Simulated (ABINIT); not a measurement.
TiSe2:

```
Se Ti
1.0
     3.53600    0.00000    0.00000
    -1.76800    3.06227    0.00000
     0.00000    0.00000    6.00400
Se Ti
2 1
Direct
  0.66667 0.33333 0.74480
  0.33333 0.66667 0.25520
  0.00000 0.00000 0.00000
```

| Item | Value |
| --- | --- |
| Program | ABINIT 10.8.3 (patched build) |
| Task | relaxation of cell and atoms |
| Functional | PBEsol |
| Potentials or basis | PseudoDojo NC SR PBEsol v0.4.1 standard |
| Cutoff | 1170 eV |
| k mesh | 7 × 7 × 4 |
| Occupations | fermi-dirac, width 0.05 eV |
| Spin | no spin polarisation |

At the start: pressure -2.4 GPa; volume 21.67 Å³/atom.

Question: How do energy, volume and symmetry change on relaxing?

Answer: Over 11 steps the energy falls by 7.3 meV/atom and the volume is 20.63 Å³/atom (-4.8 %); space group P-3m1 (No. 164, to 0.05 Å).

Step by step:
| step | energy change (eV) | largest force (eV/Å) | pressure (GPa) | volume (Å³) |
| --- | --- | --- | --- | --- |
| 1 | 0.0000 | 0.0887 | -2.39 | 65.01 |
| 2 | -0.0069 | 0.0149 | -1.77 | 64.54 |
| 3 | -0.0163 | 0.1864 | 0.12 | 63.13 |
| 4 | -0.0173 | 0.1702 | 0.14 | 63.05 |
| 5 | -0.0202 | 0.0287 | -0.06 | 62.71 |
| 6 | -0.0203 | 0.0283 | -0.07 | 62.72 |
| 7 | -0.0212 | 0.0160 | -0.23 | 62.53 |
| 8 | -0.0217 | 0.0056 | -0.19 | 62.22 |
| 9 | -0.0218 | 0.0009 | -0.06 | 61.95 |
| 10 | -0.0219 | 0.0006 | -0.01 | 61.90 |
| 11 | -0.0219 | 0.0000 | 0.00 | 61.90 |

Final structure:
```cif
data_structure
_symmetry_space_group_name_H-M 'P 1'
_symmetry_Int_Tables_number 1
_cell_length_a 3.4751
_cell_length_b 3.4751
_cell_length_c 5.9191
_cell_angle_alpha 90.000
_cell_angle_beta 90.000
_cell_angle_gamma 120.000
_cell_volume 61.90
loop_
_atom_site_label
_atom_site_type_symbol
_atom_site_fract_x
_atom_site_fract_y
_atom_site_fract_z
_atom_site_occupancy
Se1 Se 0.66667 0.33333 0.73919 1
Se2 Se 0.33333 0.66667 0.26081 1
Ti1 Ti 0.00000 0.00000 0.00000 1
```

Caveat: this functional lacks dispersion, which binds the layers, so the pressure and a relaxed spacing across them are unreliable.

Run time: the PBEsol cell relaxation behind this (3 atoms in its input) needed 9.8 min on 4 MPI ranks of Arm Neoverse V2. The command was `mpirun --bind-to none -np 4 abinit run.abi > log 2>&1`. The host was shared with other jobs, which can slow a run.
